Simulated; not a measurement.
## Ti and its substituted relatives

Level of theory: DFT r2SCAN, scalar-relativistic, plane waves, PAW. (500 eV cutoff, 18×18×18 k-mesh, Gaussian smearing of 0.10 eV, no spin polarisation)

Starting point, cell and atoms relaxed:

```
CELL_PARAMETERS angstrom
0.00000 2.05515 2.05515
2.05515 0.00000 2.05515
2.05515 2.05515 0.00000
ATOMIC_POSITIONS crystal
Ti 0.00000 0.00000 0.00000
```

Each substitution replaces an element on all its sites; cell and atoms are then relaxed within the symmetry of the start. The crystals needn't be the stable forms of their compositions. Lengths are those of the primitive cell. Mesh and smearing follow each crystal's size and gap, and collinear spin was kept, from parallel moments, in Mn, V alone; the others ran without spin polarisation.

With moments and this functional the run may sit in a state above the lowest one. Starting moments were lost in some runs.

| change | formula | V (Å³/atom) | a (Å) | b (Å) | c (Å) | gap (eV) | space group | moment (μB/cell) |
| --- | --- | --- | --- | --- | --- | --- | --- | --- |
| none | Ti | 17.36 | 2.906 | 2.906 | 2.906 | metal | Fm-3m (225) | 0.00 |
| Ti→Mn | Mn | 15.44 | 2.795 | 2.795 | 2.795 | metal | Fm-3m (225) | 3.82 |
| Ti→Sn | Sn | 27.36 | 3.382 | 3.382 | 3.382 | metal | Fm-3m (225) | 0.00 |
| Ti→Ru | Ru | 13.55 | 2.676 | 2.676 | 2.676 | metal | Fm-3m (225) | 0.00 |
| Ti→V | V | 13.73 | 2.688 | 2.688 | 2.688 | metal | Fm-3m (225) | 0.00 |
| Ti→Sc | Sc | 25.11 | 3.287 | 3.287 | 3.287 | metal | Fm-3m (225) | 0.00 |

Time and hardware: 6 of the runs behind this (r2SCAN cell relaxation) took 9.8 to 72 s of wall time each (median 24 s), on one thread of Intel Xeon Platinum 8259CL (Skylake/Cascade Lake) or virtual AMD Turin (Zen 5). Launch command: `dft run input.yaml --threads 1 --pin off --max-ram 2560MiB --backend cpu --events-out ev --progress --plain --runs-dir out`. The hosts were shared, so the times are rough. The program was a development build.
